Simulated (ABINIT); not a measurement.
A calculation with ABINIT 10.8.3 (patched build) of Mg2Ge (ASE script, structure from a POSCAR):

run.py

```python
import json, os
import numpy as np
from ase.units import GPa
from ase.calculators.abinit import Abinit, AbinitProfile
from ase.io import read

atoms = read('POSCAR')

profile = AbinitProfile(command='abinit', pp_paths=[os.path.abspath('pseudos')])
params = dict(
    pps='pawxml', xc='PBE',
    ecut=598.6505,
    pawecutdg=1197.301,
    kptopt=1,
    ngkpt=[7, 7, 7],
    nshiftk=1,
    shiftk=[0.0, 0.0, 0.0],
    ixc=11,
    nband=21,
    occopt=3,
    tsmear=0.05,
    nstep=100,
    tolvrs=1e-09,
    prtwf=0,
    prtden=0,
)

atoms.calc = Abinit(profile=profile, directory='run', **params)
energy = atoms.get_potential_energy()
forces = atoms.get_forces()
stress = atoms.get_stress()
print(f'energy {energy:.6f} eV')
print('forces (eV/A)')
print(np.round(forces, 5))
print('stress (GPa, Voigt, tension positive)', np.round(stress / GPa, 4))
json.dump(dict(energy=energy, forces=forces.tolist(), stress=stress.tolist(), cell=atoms.cell.tolist(), frac=atoms.get_scaled_positions(wrap=False).tolist()), open('results.json', 'w'))
```

POSCAR

```
Mg2Ge
1.0
    0.0000000000      3.1890000000      3.1890000000
    3.1890000000      0.0000000000      3.1890000000
    3.1890000000      3.1890000000      0.0000000000
Ge Mg
1 2
Direct
    0.0000000000      0.0000000000      0.0000000000
    0.7500000000      0.7500000000      0.7500000000
    0.2500000000      0.2500000000      0.2500000000
```

Potentials or basis: JTH PAW PBE v2.0.

Command:

```sh
$ python run.py
```

**Question.** Write the same calculation in another form: native input, structure from a POSCAR.

**Answer.** As run:

run.abi

```
pp_dirpath "./"
pseudos "Ge.GGA_PBE-JTH.xml, Mg.GGA_PBE-JTH.xml"

structure "poscar:POSCAR"
natom 3

ecut 22.0
pawecutdg 44.0

kptopt 1
ngkpt 7 7 7
nshiftk 1
shiftk 0.0 0.0 0.0

ixc 11

nband 21
occopt 3
tsmear 0.05 eV

nstep 100
tolvrs 1.0e-9

iomode 3
prtwf 0
prtden 0
prteig 0
prtebands 0
enunit 2
```

Contents of POSCAR:

```
Mg2Ge
1.0
    0.0000000000      3.1890000000      3.1890000000
    3.1890000000      0.0000000000      3.1890000000
    3.1890000000      3.1890000000      0.0000000000
Ge Mg
1 2
Direct
    0.0000000000      0.0000000000      0.0000000000  Ge
    0.7500000000      0.7500000000      0.7500000000  Mg
    0.2500000000      0.2500000000      0.2500000000  Mg
```

Potentials or basis: JTH PAW PBE v2.0.

Command:

```console
$ abinit run.abi > log 2>&1
```

Both were run:

|  | ASE script, structure from a POSCAR | native input, structure from a POSCAR |
| --- | --- | --- |
| Pressure | 0.8 GPa | 0.8 GPa |
| Band gap on the k mesh | 0.29 eV, indirect (least direct gap 1.05 eV) | 0.29 eV, indirect (least direct gap 1.05 eV) |
| Valence electrons inside the program's atomic spheres | Ge 12.43; Mg 8.21 | Ge 12.43; Mg 8.21 |

Keys that steer only the numerical path or the files written may differ.

Caveat: an odd mesh through Γ misses points on the zone boundary, where band edges often lie.

Time and hardware: of two timed runs behind this (PBE single point; inputs of 3 atoms), the shorter took 35 s of wall time and the longer 36 s, on one thread of Arm Neoverse V1. The hosts were shared with other jobs, which can slow a run.
